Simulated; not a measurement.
## Relaxing B₁₇P₁₅

Computed with DFT PBE, scalar-relativistic, plane waves, PAW. Settings: 420 eV cutoff, 2×2×2 k-mesh, shifted by half a step, Gaussian smearing of 0.01 eV, no spin polarisation.

What was changed: B on a P site (Wyckoff letter d), charge +0, atoms relaxed at the host's cell.

In a supercell of 32 atoms the defect feels its periodic images, and the cell reads as a metal on the mesh, so a level in the gap can't be told from a carrier in the bands.

Spin polarisation was left out.

Command:

```bash
dft run input.yaml --threads 4 --pin off --max-ram 6144MiB --backend cpu --events-out ev --progress --plain --runs-dir out
```

Input:

```yaml
crystal:
  lattice:
    - [-4.5481927936, 4.5481927936, -4.5481927936]
    - [4.5481927936, -4.5481927936, -4.5481927936]
    - [-4.5481927936, -4.5481927936, 4.5481927936]
  atoms:
    - { symbol: B, position: [0.0, 0.25, 0.75] }
    - { symbol: B, position: [0.75, 0.25, 1.0] }
    - { symbol: B, position: [0.5, 0.25, 0.25] }
    - { symbol: B, position: [0.25, 0.0, 0.75] }
    - { symbol: B, position: [0.25, 0.25, 0.5] }
    - { symbol: B, position: [1.0, 1.0, 1.0] }
    - { symbol: B, position: [0.75, 0.0, 0.25] }
    - { symbol: B, position: [0.5, 0.75, 0.75] }
    - { symbol: B, position: [0.5, 0.0, 0.5] }
    - { symbol: B, position: [0.25, 0.75, 1.0] }
    - { symbol: B, position: [0.0, 0.75, 0.25] }
    - { symbol: B, position: [0.75, 0.5, 0.75] }
    - { symbol: B, position: [0.75, 0.75, 0.5] }
    - { symbol: B, position: [0.5, 0.5, 1.0] }
    - { symbol: B, position: [0.25, 0.5, 0.25] }
    - { symbol: B, position: [0.0, 0.5, 0.5] }
    - { symbol: B, position: [0.0, 0.5, 0.75] }
    - { symbol: P, position: [0.75, 0.5, 0.0] }
    - { symbol: P, position: [0.5, 0.5, 0.25] }
    - { symbol: P, position: [0.25, 0.25, 0.75] }
    - { symbol: P, position: [0.25, 0.5, 0.5] }
    - { symbol: P, position: [0.0, 0.25, 0.0] }
    - { symbol: P, position: [0.75, 0.25, 0.25] }
    - { symbol: P, position: [0.5, 0.0, 0.75] }
    - { symbol: P, position: [0.5, 0.25, 0.5] }
    - { symbol: P, position: [0.25, 0.0, 0.0] }
    - { symbol: P, position: [0.0, 0.0, 0.25] }
    - { symbol: P, position: [0.75, 0.75, 0.75] }
    - { symbol: P, position: [0.75, 0.0, 0.5] }
    - { symbol: P, position: [0.5, 0.75, 0.0] }
    - { symbol: P, position: [0.25, 0.75, 0.25] }
    - { symbol: P, position: [0.0, 0.75, 0.5] }
  host:
    lattice:
      - [0.0, 2.2740963968, 2.2740963968]
      - [2.2740963968, 0.0, 2.2740963968]
      - [2.2740963968, 2.2740963968, 0.0]
    atoms:
      - { symbol: B, position: [0.0, 0.0, 0.0] }
      - { symbol: P, position: [0.25, 0.25, 0.25] }
basis:
  ecutwfc: 420
  xc_grid: 2
kpoints:
  mp_grid: { grid: [2, 2, 2], shift: [0.5, 0.5, 0.5] }
hamiltonian:
  xc: pbe
scf:
  occupations: { method: gaussian, width: 0.01 }
output:
  forces: true
  stress: false
  eigenvalues: true
  charged_corrections:
    defect_position: [0.0, 0.5, 0.75]
    epsilon: [[9.2563, 0.0, 0.0], [0.0, 9.2563, 0.0], [0.0, 0.0, 9.2563]]
  write_density: true
  write_potential: true
  elf: true
  volumetric_format: npy
relax:
  adjacent_minimum: "off"
  f_tol: 0.025
  max_steps: 45
```

F is the free energy.

Steps:

| step | F − F(1) (eV) | largest force component (eV/Å) |
| --- | --- | --- |
| 1 | 0.0000 | 0.570 |
| 2 | -0.2288 | 0.276 |
| 3 | -0.2736 | 0.094 |
| 4 | -0.2772 | 0.008 |
| 5 | -0.2772 | 0.008 |

Relaxed structure:

```yaml
crystal:
  lattice:
    - [-4.54819, 4.54819, -4.54819]
    - [4.54819, -4.54819, -4.54819]
    - [-4.54819, -4.54819, 4.54819]
  atoms:
    - { symbol: B, position: [0.00000, 0.26402, 0.75000] }
    - { symbol: B, position: [0.75083, 0.25083, 0.00102] }
    - { symbol: B, position: [0.49981, 0.24898, 0.24981] }
    - { symbol: B, position: [0.24917, 0.00019, 0.75000] }
    - { symbol: B, position: [0.25102, 0.25083, 0.50083] }
    - { symbol: B, position: [0.00000, 0.00019, 0.99917] }
    - { symbol: B, position: [0.74898, 0.99981, 0.24981] }
    - { symbol: B, position: [0.50019, 0.74917, 0.75000] }
    - { symbol: B, position: [0.49981, 0.99981, 0.49898] }
    - { symbol: B, position: [0.23598, 0.73598, 0.98598] }
    - { symbol: B, position: [0.00000, 0.74917, 0.25019] }
    - { symbol: B, position: [0.76402, 0.50000, 0.75000] }
    - { symbol: B, position: [0.75083, 0.75102, 0.50083] }
    - { symbol: B, position: [0.50019, 0.50000, 0.99917] }
    - { symbol: B, position: [0.24917, 0.50000, 0.25019] }
    - { symbol: B, position: [0.00000, 0.50000, 0.51402] }
    - { symbol: B, position: [0.00000, 0.50000, 0.75000] }
    - { symbol: P, position: [0.75267, 0.50000, 0.99844] }
    - { symbol: P, position: [0.50000, 0.50000, 0.25000] }
    - { symbol: P, position: [0.24844, 0.25267, 0.75000] }
    - { symbol: P, position: [0.24844, 0.50000, 0.50267] }
    - { symbol: P, position: [0.00000, 0.25267, 0.99844] }
    - { symbol: P, position: [0.75156, 0.25156, 0.25423] }
    - { symbol: P, position: [0.50000, 0.00000, 0.75000] }
    - { symbol: P, position: [0.50423, 0.25156, 0.50156] }
    - { symbol: P, position: [0.24733, 0.99577, 0.99733] }
    - { symbol: P, position: [0.00000, 0.00000, 0.25000] }
    - { symbol: P, position: [0.75267, 0.74844, 0.75000] }
    - { symbol: P, position: [0.75156, 0.00423, 0.50156] }
    - { symbol: P, position: [0.49577, 0.74733, 0.99733] }
    - { symbol: P, position: [0.24733, 0.74733, 0.24577] }
    - { symbol: P, position: [0.00000, 0.74844, 0.50267] }
```

The run converged. It took 16 s on 4 threads of Arm Neoverse V1 (shared host), peak memory 0.68 GiB.